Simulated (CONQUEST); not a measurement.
# BaO2 (I4/mmm) in CONQUEST: equation of state

How stiff is BaO2 in PBEsol, and what volume does it want? The cell is scaled to several volumes.

Everything below comes from runs of CONQUEST 1.3. Logs are shortened: lines on timing, memory, paths and dates and some standing lists are left out, and cuts for length are marked.

## (1) Starting point

The structure is tetragonal, space group I4/mmm (No. 139). Conventional cell: a = 3.802 Å, b = 3.802 Å, c = 6.779 Å, α = 90.00°, β = 90.00°, γ = 90.00°. Around Ba (site symmetry 4/mmm) lie 10 O at 2.65 to 2.79 Å. O (site symmetry 4mm) has 1 O at 1.48 Å as nearest neighbours.

## (2) Equation of state, PBEsol, 15.35 Å³/atom (volume scaled by 0.94)

Contents of Conquest_input:

```
IO.Title BaO2
IO.Coordinates coords.dat
IO.FractionalAtomicCoords T
IO.Iprint 2
IO.Iprint_init 1
General.NumberOfSpecies 2
General.PseudopotentialType hamann
AtomMove.TypeOfRun static
AtomMove.FullStress T
Grid.PointsAlongX 40
Grid.PointsAlongY 40
Grid.PointsAlongZ 72
DM.SolutionMethod diagon
Diag.MPMesh T
Diag.GammaCentred T
Diag.MPMeshX 7
Diag.MPMeshY 7
Diag.MPMeshZ 4
Diag.kT 0.00183747
minE.SCTolerance 1e-6
SC.MaxIters 100
IO.AtomChargeOutput T
%block ChemicalSpeciesLabel
1 137.330 Ba
2 16.000 O
%endblock
```

Contents of coords.dat:

```
    7.0373297908     0.0000000000     0.0000000000
    0.0000000000     7.0373297908     0.0000000000
    0.0000000000     0.0000000000    12.5482017360
6
  0.0000000000   0.0000000000   0.0000000000 1 T T T
  0.5000000000   0.5000000000   0.5000000000 1 T T T
  0.0000000000   0.0000000000   0.6093000000 2 T T T
  0.5000000000   0.5000000000   0.1093000000 2 T T T
  0.0000000000   0.0000000000   0.3907000000 2 T T T
  0.5000000000   0.5000000000   0.8907000000 2 T T T
```

Potentials or basis: PseudoDojo NC PBEsol, DZP, grid of 40 × 40 × 72 points.

Started as:

```console
> OMP_NUM_THREADS=1 Conquest
```

The program printed:

```text
Simulation cell dimensions:     7.0373 a0 x     7.0373 a0 x    12.5482 a0

      Atomic coordinates (a0)
         Atom         X         Y         Z  Species
            1    0.0000    0.0000    0.0000        1
            2    3.5187    3.5187    6.2741        1
            3    0.0000    0.0000    7.6456        2
            4    3.5187    3.5187    1.3715        2
            5    0.0000    0.0000    4.9026        2
            6    3.5187    3.5187   11.1767        2

         Monkhorst-Pack mesh:   7 x   7 x   4 gamma-centred
        This calculation includes non-local pseudopotentials,
         with a maximum core radius of     10.78210748

    Job title: BaO2
    Job to be run: static calculation

[... 5 lines left out ...]
      Using Fermi-Dirac smearing

    Integration grid size:     40 x   40 x   72

    Integration grid spacing:  0.176 a0 x 0.176 a0 x 0.174 a0

    Number of species:  2
    --------------------------------------------------------
    |   #  mass (au)  Charge (e)  SF Rad (a0)  NSF  Label  |
    --------------------------------------------------------
    |   1    137.330      10.000       11.084   14  Ba     |
    |   2     16.000       6.000        5.102   13  O      |
    --------------------------------------------------------
          SCF tolerance:                 0.00000100
          SCF iterations:               100

    LibXC version:  6. 2. 2
    Using the GGA functional Perdew, Burke & Ernzerhof SOL
    Using the GGA functional Perdew, Burke & Ernzerhof SOL

           radial cut-off to be used is taken to be max PAO cut-off radius for this species:   10.782107

           greatest ang. mom. for making density from PAOs:  2

           radial cut-off to be used is taken to be max PAO cut-off radius for this species:    4.856058

           greatest ang. mom. for making density from PAOs:  2
    Minimum blocs/proc is     1800. Maximum blocs/proc is     1800
    set_atom_dens: In set_atomic_density, electrons :      44.000000000000
 matrix_size & matrix_size_padH =           80          80

    Screened ion int: energy:     -89.692641855449 Ha

    new_SC_potl: Starting.  Tolerance:  0.10000E-05

    PulayMixSC: Starting Pulay mixing, A_up =  0.500 A_dn =  0.500
    PulayMixSC: Spin non-polarised calculation.
          Harris-Foulkes Energy            :      -122.268154233364399 Ha
          (TS=0 as O(N) or entropic contribution is negligible)
          DFT Total Energy                 :      -122.084519026681306 Ha
          Total number of electrons        :        44.000000000000441
    PulayMixSC: Pulay iteration     1 residual:              0.72887E-02
          Harris-Foulkes Energy            :      -122.191117893591823 Ha
          GroundState Energy (E-(1/2)TS)   :      -122.191117898877067 Ha
          Free Energy (E-TS)               :      -122.191117904162326 Ha
          DFT Total Energy                 :      -122.161780361192342 Ha
          Total number of electrons        :        44.000015943435642
    PulayMixSC: Pulay iteration     2 residual:              0.30121E-02
          Harris-Foulkes Energy            :      -122.180871984848238 Ha
          (TS=0 as O(N) or entropic contribution is negligible)
          DFT Total Energy                 :      -122.175539851793459 Ha
          Total number of electrons        :        44.000021957883554
    PulayMixSC: Pulay iteration     3 residual:              0.14643E-02
          Harris-Foulkes Energy            :      -122.178500795471280 Ha
          GroundState Energy (E-(1/2)TS)   :      -122.178500809719196 Ha
          Free Energy (E-TS)               :      -122.178500823967099 Ha
          DFT Total Energy                 :      -122.178363372620623 Ha
          Total number of electrons        :        44.000029149465760
    PulayMixSC: Pulay iteration     4 residual:              0.20900E-03
          Harris-Foulkes Energy            :      -122.178452108827088 Ha
          GroundState Energy (E-(1/2)TS)   :      -122.178452115263838 Ha
          Free Energy (E-TS)               :      -122.178452121700573 Ha
          DFT Total Energy                 :      -122.178451736955680 Ha
          Total number of electrons        :        44.000031849861159
    PulayMixSC: Pulay iteration     5 residual:              0.19898E-04
          Harris-Foulkes Energy            :      -122.178452358639987 Ha
          GroundState Energy (E-(1/2)TS)   :      -122.178452365431539 Ha
          Free Energy (E-TS)               :      -122.178452372223092 Ha
          DFT Total Energy                 :      -122.178451824230365 Ha
          Total number of electrons        :        44.000032283967016
    PulayMixSC: Pulay iteration     6 residual:              0.10093E-04
          Harris-Foulkes Energy            :      -122.178452171058737 Ha
          GroundState Energy (E-(1/2)TS)   :      -122.178452177598118 Ha
          Free Energy (E-TS)               :      -122.178452184137484 Ha
          DFT Total Energy                 :      -122.178452164945327 Ha
          Total number of electrons        :        44.000032329361893
    PulayMixSC: Pulay iteration     7 residual:              0.14206E-05
          Harris-Foulkes Energy            :      -122.178452167784002 Ha
          GroundState Energy (E-(1/2)TS)   :      -122.178452174308774 Ha
          Free Energy (E-TS)               :      -122.178452180833531 Ha
          DFT Total Energy                 :      -122.178452167437086 Ha
          Total number of electrons        :        44.000032340376883
    PulayMixSC: Pulay iteration     8 residual:              0.34633E-06
    PulayMixSC: Reached SCF tolerance of  0.34633E-06 after      8 iterations
      | Number of electrons      =        44.000032
      |* band energy as 2Tr[K.H] =       -30.617932658079553 Ha
      |  screened ion-ion energy =       -89.692641855448670 Ha
      |  Ha correction           =        -1.132684859104075 Ha
      |  XC correction           =        -0.735189246529536 Ha
      | GS Energy as E-(1/2)TS   =      -122.178452174308774 Ha
      | Free Energy as E-TS      =      -122.178452180833531 Ha
      |* Harris-Foulkes energy   =      -122.178452167784002 Ha
      |* DFT total energy        =      -122.178452167437086 Ha
      |  estimated accuracy      =        -0.000000000346915 Ha

    force: Forces on atoms (Ha/a0)
    force:  Atom   X              Y              Z
    force:     1  -0.0000000000   0.0000000000   0.0000000000
    force:     2   0.0000000000   0.0000000000  -0.0000000000
    force:     3  -0.0000000000  -0.0000000000   0.0114313414
    force:     4  -0.0000000000  -0.0000000000   0.0114313414
    force:     5  -0.0000000000  -0.0000000000  -0.0114313414
    force:     6  -0.0000000000  -0.0000000000  -0.0114313414

    force: Maximum force :        0.01143134(Ha/a0) on atom         3 in z direction
    force: Force Residual:        0.00933365 Ha/a0
    force: Total stress:         -5.99653677     0.00000000     0.00000000 GPa
                             0.00000000    -5.99653677     0.00000000
                             0.00000000     0.00000000   -10.55269218
    force: Average pressure:      7.51525524 GPa

    force: Finished force
    get_E_and_F: Change in energy during last step of electronic optimisation:  0.32747E-08

    BIBLIOGRAPHY: Please consider citing the following references in the conquest.bib file

    CONQUEST:         Bowler2002pt, Miyazaki2004, Nakata2020
    Basis:            Bowler2019
    DM:               Bowler:2006xr
    Pseudopotentials: Hamann2013, Bowler2019
    XC references from LibXC:
```

It took 2.2 min on 1 thread of Intel Xeon 6975P-C (Granite Rapids), shared host; peak memory 1.4 GiB.

Results:

| Property | Result |
| --- | --- |
| Free energy | -3324.6451 eV |
| Pressure | 7.5 GPa |
| Largest force | 0.588 eV/Å |
| Band gap on the k mesh | 1.77 eV |
| Mulliken charges | Ba +1.09; O -0.54 e |

Caveat: Mulliken charges move with the basis; spin-orbit coupling is left out, which moves the levels of the heavy elements; an odd mesh through Γ misses points on the zone boundary, where band edges often lie; the basis of atomic orbitals isn't converged, which shifts pressures, moduli and gaps.

## (3) Equation of state, PBEsol, 15.67 Å³/atom (volume scaled by 0.96)

Conquest_input is that of step 2.

coords.dat: that of step 2 with these lines changed.

```diff
@@ -1,4 +1,4 @@
-    7.0373297908     0.0000000000     0.0000000000
-    0.0000000000     7.0373297908     0.0000000000
-    0.0000000000     0.0000000000    12.5482017360
+    7.0868900841     0.0000000000     0.0000000000
+    0.0000000000     7.0868900841     0.0000000000
+    0.0000000000     0.0000000000    12.6365722654
 6
```

Potentials or basis: PseudoDojo NC PBEsol, DZP, grid of 40 × 40 × 72 points.

Started as:

```console
> OMP_NUM_THREADS=1 Conquest
```

Run time: 2 min. Hardware: 1 thread of Intel Xeon 6975P-C (Granite Rapids), shared host; peak memory 1.3 GiB.

The run converged. Its results:

* Free energy: -3324.7201 eV
* Pressure: 5.0 GPa
* Largest force: 0.369 eV/Å
* Band gap on the k mesh: 1.82 eV
* Mulliken charges: Ba +1.09; O -0.54 e

Caveat: Mulliken charges move with the basis; spin-orbit coupling is left out, which moves the levels of the heavy elements; an odd mesh through Γ misses points on the zone boundary, where band edges often lie; the basis of atomic orbitals isn't converged, which shifts pressures, moduli and gaps.

## (4) Equation of state, PBEsol, 16.00 Å³/atom (volume scaled by 0.98)

Conquest_input is that of step 3.

coords.dat: that of step 3 with these lines changed.

```diff
@@ -1,4 +1,4 @@
-    7.0868900841     0.0000000000     0.0000000000
-    0.0000000000     7.0868900841     0.0000000000
-    0.0000000000     0.0000000000    12.6365722654
+    7.1357667328     0.0000000000     0.0000000000
+    0.0000000000     7.1357667328     0.0000000000
+    0.0000000000     0.0000000000    12.7237237938
 6
```

Started as:

```console
> OMP_NUM_THREADS=1 Conquest
```

It took 2 min on 1 thread of Intel Xeon 6975P-C (Granite Rapids), shared host; peak memory 1.3 GiB.

It converged, with:

| Item | Value |
| --- | --- |
| Free energy | -3324.7677 eV |
| Pressure | 2.7 GPa |
| Largest force | 0.174 eV/Å |
| Band gap on the k mesh | 1.86 eV |
| Mulliken charges | Ba +1.08; O -0.54 e |

Caveat: Mulliken charges move with the basis; spin-orbit coupling is left out, which moves the levels of the heavy elements; an odd mesh through Γ misses points on the zone boundary, where band edges often lie; the basis of atomic orbitals isn't converged, which shifts pressures, moduli and gaps.

## (5) Equation of state, PBEsol, 16.33 Å³/atom

Conquest_input is that of step 4.

coords.dat: that of step 4 with these lines changed.

```diff
@@ -1,4 +1,4 @@
-    7.1357667328     0.0000000000     0.0000000000
-    0.0000000000     7.1357667328     0.0000000000
-    0.0000000000     0.0000000000    12.7237237938
+    7.1839828354     0.0000000000     0.0000000000
+    0.0000000000     7.1839828354     0.0000000000
+    0.0000000000     0.0000000000    12.8096975084
 6
```

Started as:

```console
> OMP_NUM_THREADS=1 Conquest
```

Run time: 2 min. Hardware: 1 thread of Intel Xeon 6975P-C (Granite Rapids), shared host; peak memory 1.3 GiB.

The run converged. Its results:

| Quantity | Value |
| --- | --- |
| Free energy | -3324.7891 eV |
| Pressure | 0.8 GPa |
| Largest force | 0.010 eV/Å |
| Band gap on the k mesh | 1.90 eV |
| Mulliken charges | Ba +1.08; O -0.54 e |

Caveat: Mulliken charges move with the basis; spin-orbit coupling is left out, which moves the levels of the heavy elements; an odd mesh through Γ misses points on the zone boundary, where band edges often lie; the basis of atomic orbitals isn't converged, which shifts pressures, moduli and gaps.

## (6) Equation of state, PBEsol, 16.65 Å³/atom (volume scaled by 1.02)

Conquest_input is that of step 5.

coords.dat: that of step 5 with these lines changed.

```diff
@@ -1,4 +1,4 @@
-    7.1839828354     0.0000000000     0.0000000000
-    0.0000000000     7.1839828354     0.0000000000
-    0.0000000000     0.0000000000    12.8096975084
+    7.2315602672     0.0000000000     0.0000000000
+    0.0000000000     7.2315602672     0.0000000000
+    0.0000000000     0.0000000000    12.8945324145
 6
```

Potentials or basis: PseudoDojo NC PBEsol, DZP, grid of 40 × 40 × 72 points.

Started as:

```console
> OMP_NUM_THREADS=1 Conquest
```

Wall time 2 min (1 thread of Intel Xeon 6975P-C (Granite Rapids), shared host); peak memory 1.3 GiB.

Results (log left out):

```yaml
Free_energy: -3324.7864 eV
Pressure: -1.2 GPa
Largest_force: 0.184 eV/Å
Band_gap_on_the_k_mesh: 1.94 eV
Mulliken_charges: Ba +1.08; O -0.54 e
```

Caveat: Mulliken charges move with the basis; spin-orbit coupling is left out, which moves the levels of the heavy elements; an odd mesh through Γ misses points on the zone boundary, where band edges often lie; the basis of atomic orbitals isn't converged, which shifts pressures, moduli and gaps.

(Part 1 of 2 ends here.)
